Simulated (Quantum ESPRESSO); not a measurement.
# W2C (P-3m1) in Quantum ESPRESSO: further runs

The runs below take W2C through single point, with PBE.

All numbers are computed with Quantum ESPRESSO 7.5; they aren't measurements. Logs are shortened: lines on timing, memory, paths and dates and some standing lists are left out, and cuts for length are marked.

**1. Starting point**

The structure is trigonal, space group P-3m1 (No. 164). The conventional cell has a = 3.070 Å, b = 3.070 Å, c = 4.678 Å, α = 90.00°, β = 90.00°, γ = 120.00°. Around W (site symmetry 3m) lie 3 C at 2.13 Å. C (site symmetry -3m) has 6 W at 2.13 Å as nearest neighbours.

The cell comes from a database or a generator and needn't be the stable form of this composition.

**2. Single point, PBE**

File run.py:

```python
import numpy as np
from ase.calculators.espresso import Espresso, EspressoProfile
from ase.io import read

atoms = read('W2C.xyz')

input_data = {
    'control': {'calculation': 'scf', 'prefix': 'pwscf', 'outdir': './tmp', 'tprnfor': True, 'tstress': True, 'disk_io': 'nowf'},
    'system': {'ecutwfc': 55.0, 'ecutrho': 440.0, 'nbnd': 24, 'occupations': 'smearing', 'smearing': 'fd', 'degauss': 0.00367493},
    'electrons': {'conv_thr': 6e-10, 'electron_maxstep': 120, 'mixing_beta': 0.5},
}
pseudopotentials = {'C': 'C.pbe-n-kjpaw_psl.1.0.0.UPF', 'W': 'W_pbe_v1.2.uspp.F.UPF'}
profile = EspressoProfile(command='pw.x', pseudo_dir='pseudo')
dft = Espresso(profile=profile, input_data=input_data, pseudopotentials=pseudopotentials, kpts=(10, 10, 6), koffset=(0, 0, 0))
atoms.calc = dft

print(f'energy {atoms.get_potential_energy():.8f} eV')
print('forces (eV/A)')
print(np.round(atoms.get_forces(), 6))
print('stress (eV/A^3, Voigt)')
print(np.round(atoms.get_stress(), 8))
print(f'Fermi level {dft.get_fermi_level():.4f} eV')
```

File W2C.xyz:

```xyz
3
Lattice="3.0700456420 0.0000000000 0.0000000000 -1.5350228210 2.6587375167 0.0000000000 0.0000000000 0.0000000000 4.6784280000" Properties=species:S:1:pos:R:3 pbc="T T T"
W      1.5350228212      0.8862458388      1.1867721523
W     -0.0000000002      1.7724916779      3.4916558477
C      0.0000000000      0.0000000000      0.0000000000
```

Potentials or basis: SSSP 1.3 efficiency PBE.

Command:

```bash
OMP_NUM_THREADS=1 python run.py
```

What it wrote:

```text
energy -4581.27490780 eV
forces (eV/A)
[[-0.       -0.        0.070487]
 [ 0.       -0.       -0.070487]
 [ 0.        0.        0.      ]]
stress (eV/A^3, Voigt)
[ 0.01008045  0.01008045  0.0033476   0.          0.         -0.        ]
Fermi level 21.3668 eV
```

espresso.pwi:

```text
&CONTROL
   calculation      = 'scf'
   tstress          = .true.
   tprnfor          = .true.
   outdir           = './tmp'
   prefix           = 'pwscf'
   disk_io          = 'nowf'
   pseudo_dir       = 'pseudo'
/
&SYSTEM
   nbnd             = 24
   ecutwfc          = 55.0
   ecutrho          = 440.0
   occupations      = 'smearing'
   degauss          = 0.00367493
   smearing         = 'fd'
   ntyp             = 2
   nat              = 3
   ibrav            = 0
/
&ELECTRONS
   electron_maxstep = 120
   conv_thr         = 6e-10
   mixing_beta      = 0.5
/
&IONS
/
&CELL
/
&FCP
/
&RISM
/
ATOMIC_SPECIES
W 183.84 W_pbe_v1.2.uspp.F.UPF
C 12.011 C.pbe-n-kjpaw_psl.1.0.0.UPF

K_POINTS automatic
10 10 6  0 0 0

CELL_PARAMETERS angstrom
3.07004564200000 0.00000000000000 0.00000000000000
-1.53502282100000 2.65873751670000 0.00000000000000
0.00000000000000 0.00000000000000 4.67842800000000

ATOMIC_POSITIONS angstrom
W 1.5350228212 0.8862458388 1.1867721523  
W -0.0000000002 1.7724916779 3.4916558477  
C 0.0000000000 0.0000000000 0.0000000000
```

espresso.pwo:

```text
This program is part of the open-source Quantum ESPRESSO suite
     for quantum simulation of materials; please cite
         "P. Giannozzi et al., J. Phys.:Condens. Matter 21 395502 (2009);
         "P. Giannozzi et al., J. Phys.:Condens. Matter 29 465901 (2017);
         "P. Giannozzi et al., J. Chem. Phys. 152 154105 (2020);
     in publications or presentations arising from this work. More details at

Warning: card &CELL ignored
Warning: card &FCP ignored
Warning: card &RISM ignored

     file C.pbe-n-kjpaw_psl.1.0.0.UPF: wavefunction(s)  2S 2P renormalized
     Message from routine setup:
     using ibrav=0 with symmetry is DISCOURAGED, use correct ibrav instead

     Subspace diagonalization in iterative solution of the eigenvalue problem:
     a serial algorithm will be used

     G-vector sticks info
     --------------------
     sticks:   dense  smooth     PW     G-vecs:    dense   smooth      PW
     Sum        1027     511    151                40253    14207    2393

     Using Slab Decomposition

     bravais-lattice index     =            0
     lattice parameter (alat)  =       5.8015  a.u.
     unit-cell volume          =     257.7014 (a.u.)^3
     number of atoms/cell      =            3
     number of atomic types    =            2
     number of electrons       =        32.00
     number of Kohn-Sham states=           24
     kinetic-energy cutoff     =      55.0000  Ry
     charge density cutoff     =     440.0000  Ry
     scf convergence threshold =      6.0E-10
     mixing beta               =       0.5000
     number of iterations used =            8  plain     mixing
     Exchange-correlation= SLA  PW   PBX  PBC
                           (   1   4   3   4   0   0   0)

     celldm(1)=   5.801545  celldm(2)=   0.000000  celldm(3)=   0.000000
     celldm(4)=   0.000000  celldm(5)=   0.000000  celldm(6)=   0.000000

     crystal axes: (cart. coord. in units of alat)
               a(1) = (   1.000000   0.000000   0.000000 )
               a(2) = (  -0.500000   0.866025   0.000000 )
               a(3) = (   0.000000   0.000000   1.523895 )

     reciprocal axes: (cart. coord. in units 2 pi/alat)
               b(1) = (  1.000000  0.577350 -0.000000 )
               b(2) = (  0.000000  1.154701  0.000000 )
               b(3) = (  0.000000 -0.000000  0.656213 )

     PseudoPot. # 1 for W  read from file:
     W_pbe_v1.2.uspp.F.UPF
     Pseudo is Ultrasoft + core correction, Zval = 14.0
     Generated by new atomic code, or converted to UPF format
     Using radial grid of  923 points,  8 beta functions with:
                l(1) =   0
                l(2) =   0
                l(3) =   0
                l(4) =   1
                l(5) =   1
                l(6) =   2
                l(7) =   2
                l(8) =   3
     Q(r) pseudized with  6 coefficients,  rinner =    1.350   1.350   1.350
                                                       1.350   1.350   1.350
                                                       1.350

     PseudoPot. # 2 for C  read from file:
     C.pbe-n-kjpaw_psl.1.0.0.UPF
     Pseudo is Projector augmented-wave + core cor, Zval =  4.0
     Generated using "atomic" code by A. Dal Corso  v.5.1
     Shape of augmentation charge: PSQ
     Using radial grid of 1073 points,  4 beta functions with:
                l(1) =   0
                l(2) =   0
                l(3) =   1
                l(4) =   1
     Q(r) pseudized with 0 coefficients

     atomic species   valence    mass     pseudopotential
     W                14.00   183.84000     W ( 1.00)
     C                 4.00    12.01100     C ( 1.00)

     12 Sym. Ops., with inversion, found

   Cartesian axes

     site n.     atom                  positions (alat units)
         1        W      tau(   1) = (   0.5000000   0.2886751   0.3865650  )
         2        W      tau(   2) = (  -0.0000000   0.5773503   1.1373303  )
         3        C      tau(   3) = (   0.0000000   0.0000000   0.0000000  )

     number of k points=    72  Fermi-Dirac smearing, width (Ry)=  0.0037
                       cart. coord. in units 2pi/alat
        k(    1) = (   0.0000000   0.0000000   0.0000000), wk =   0.0033333
        k(    2) = (   0.0000000   0.0000000   0.1093688), wk =   0.0066667
        k(    3) = (   0.0000000   0.0000000   0.2187377), wk =   0.0066667
        k(    4) = (   0.0000000   0.0000000  -0.3281065), wk =   0.0033333
        k(    5) = (   0.0000000   0.1154701   0.0000000), wk =   0.0200000
        k(    6) = (   0.0000000   0.1154701   0.1093688), wk =   0.0200000
[... 64 lines left out ...]
        k(   71) = (  -0.2000000   0.4618802  -0.1093688), wk =   0.0400000
        k(   72) = (  -0.2000000   0.4618802  -0.2187377), wk =   0.0400000

     Dense  grid:    40253 G-vectors     FFT dimensions: (  40,  40,  60)

     Smooth grid:    14207 G-vectors     FFT dimensions: (  27,  27,  45)

     Initial potential from superposition of free atoms

     starting charge      31.7993, renormalised to      32.0000

     negative rho (up, down):  1.265E-01 0.000E+00
     Starting wfcs are   30 randomized atomic wfcs
     Checking if some PAW data can be deallocated...

     Self-consistent Calculation

     iteration #  1     ecut=    55.00 Ry     beta= 0.50
     Davidson diagonalization with overlap
     ethr =  1.00E-02,  avg # of iterations =  2.2

     negative rho (up, down):  1.303E-01 0.000E+00

     total energy              =    -336.48755496 Ry
     estimated scf accuracy    <       0.59700901 Ry

     iteration #  2     ecut=    55.00 Ry     beta= 0.50
     Davidson diagonalization with overlap
     ethr =  1.87E-03,  avg # of iterations =  2.1
[... 69 lines left out ...]
     iteration # 10     ecut=    55.00 Ry     beta= 0.50
     Davidson diagonalization with overlap
     ethr =  1.48E-11,  avg # of iterations =  2.0

     negative rho (up, down):  1.371E-01 0.000E+00

     End of self-consistent calculation

          k = 0.0000 0.0000 0.0000 (  1773 PWs)   bands (ev):

   -53.4348 -53.3594 -18.1016 -17.5011 -17.5011 -17.3668 -17.3668 -17.2172
     6.7759  12.9871  15.9749  15.9749  17.4006  19.9237  20.0460  20.0460
    20.3241  20.3241  21.9499  21.9499  22.9559  28.1471  28.7930  28.7930

          k = 0.0000 0.0000 0.1094 (  1755 PWs)   bands (ev):

   -53.4298 -53.3644 -18.0458 -17.4923 -17.4923 -17.3757 -17.3757 -17.2801
     6.9043  12.8157  15.8837  15.8837  17.4863  19.6169  19.7435  19.7435
    20.6659  20.6659  22.4052  22.4052  23.4518  27.2663  28.0840  28.0840
[... 103 lines left out ...]
          k = 0.0000 0.4619-0.3281 (  1778 PWs)   bands (ev):

   -53.3730 -53.3712 -18.0216 -17.9926 -17.5406 -17.5312 -17.4564 -17.4432
     8.3807  13.1753  15.2808  16.0975  17.3580  18.0336  19.0140  20.8709
    21.6884  23.0183  23.2897  23.6402  25.4918  28.4874  28.7778  29.5420

          k = 0.0000-0.5774 0.0000 (  1786 PWs)   bands (ev):

   -53.3820 -53.3569 -17.9903 -17.8200 -17.7382 -17.6686 -17.4487 -17.4216
     8.6105  13.0048  15.5661  15.6240  15.9679  17.9610  19.6251  22.7737
    23.6328  23.9740  24.4152  24.5848  24.8919  25.1700  27.9550  29.7621

          k = 0.0000-0.5774 0.1094 (  1792 PWs)   bands (ev):

   -53.3803 -53.3586 -18.0300 -17.8725 -17.6665 -17.6524 -17.4385 -17.4251
     8.5757  13.0107  15.4765  15.6837  16.2914  18.1034  19.5175  22.3751
    23.1306  23.4189  24.1994  24.3584  25.0269  26.3454  28.1912  29.0493

          k = 0.0000-0.5774 0.2187 (  1784 PWs)   bands (ev):

   -53.3757 -53.3632 -18.0675 -17.9710 -17.6080 -17.5425 -17.4843 -17.4068
     8.5106  13.0085  15.3148  15.9506  16.9370  18.4092  19.2410  21.3726
    22.1718  23.3537  24.0547  24.2630  24.7244  27.8360  27.9901  29.5308

          k = 0.0000-0.5774-0.3281 (  1768 PWs)   bands (ev):

   -53.3701 -53.3688 -18.0568 -18.0376 -17.5508 -17.5422 -17.4512 -17.4390
     8.4801  12.9997  15.2666  16.1057  17.3006  18.7422  18.9240  20.9163
    21.6579  23.4113  23.9694  24.2250  24.5704  27.8488  28.5015  29.9466

          k = 0.1000 0.1732 0.0000 (  1773 PWs)   bands (ev):

   -53.4226 -53.3568 -18.0284 -17.6180 -17.5793 -17.4711 -17.3873 -17.2553
     7.3179  13.7661  14.5131  15.9890  17.7505  18.4849  19.4141  19.9534
    20.6767  21.0521  22.8775  23.3408  24.8069  27.5847  28.2045  30.3749
[... 277 lines left out ...]
          k =-0.2000 0.4619-0.2187 (  1775 PWs)   bands (ev):

   -53.3758 -53.3631 -17.9898 -17.9120 -17.7195 -17.6091 -17.4815 -17.3756
     8.5663  13.8593  14.7036  15.5461  17.8162  18.0683  18.6682  20.3451
    22.2035  23.2434  24.1088  24.4921  25.2192  27.5022  29.3231  30.0589

     the Fermi energy is    21.3668 ev

!    total energy              =    -336.71752458 Ry
     estimated scf accuracy    <          3.6E-11 Ry
     smearing contrib. (-TS)   =      -0.00137258 Ry
     internal energy E=F+TS    =    -336.71615199 Ry

     The total energy is F=E-TS. E is the sum of the following terms:
     one-electron contribution =     -32.19766483 Ry
     hartree contribution      =      35.23181077 Ry
     xc contribution           =     -87.14827784 Ry
     ewald contribution        =    -246.43094448 Ry
     one-center paw contrib.   =      -6.17107562 Ry

     convergence has been achieved in  10 iterations

     negative rho (up, down):  1.371E-01 0.000E+00

     Forces acting on atoms (cartesian axes, Ry/au):

     atom    1 type  1   force =    -0.00000000   -0.00000000    0.00274149
     atom    2 type  1   force =     0.00000000   -0.00000000   -0.00274149
     atom    3 type  2   force =     0.00000000    0.00000000    0.00000000

     Total force =     0.003877     Total SCF correction =     0.000041

     Computing stress (Cartesian axis) and pressure

     negative rho (up, down):  1.371E-01 0.000E+00
          total   stress  (Ry/bohr**3)                   (kbar)     P=      -12.55
  -0.00010979   0.00000000  -0.00000000          -16.15        0.00       -0.00
   0.00000000  -0.00010979  -0.00000000            0.00      -16.15       -0.00
   0.00000000   0.00000000  -0.00003646            0.00        0.00       -5.36

=------------------------------------------------------------------------------=
   JOB DONE.
=------------------------------------------------------------------------------=
```

Wall time 38 s (1 thread of Intel Xeon 6975P-C (Granite Rapids), shared host); peak memory 0.37 GiB.

What came out:

* Free energy: -4581.2753 eV
* Pressure: -1.3 GPa
* Largest force: 0.070 eV/Å
* Band gap on the k mesh: none (metal or under the smearing width)

Forces in eV/Å, atoms in the order of the input:
```
W    0.000  0.000  0.070
W    0.000  0.000 -0.070
C    0.000  0.000  0.000
```

[end of part 1 of 2]
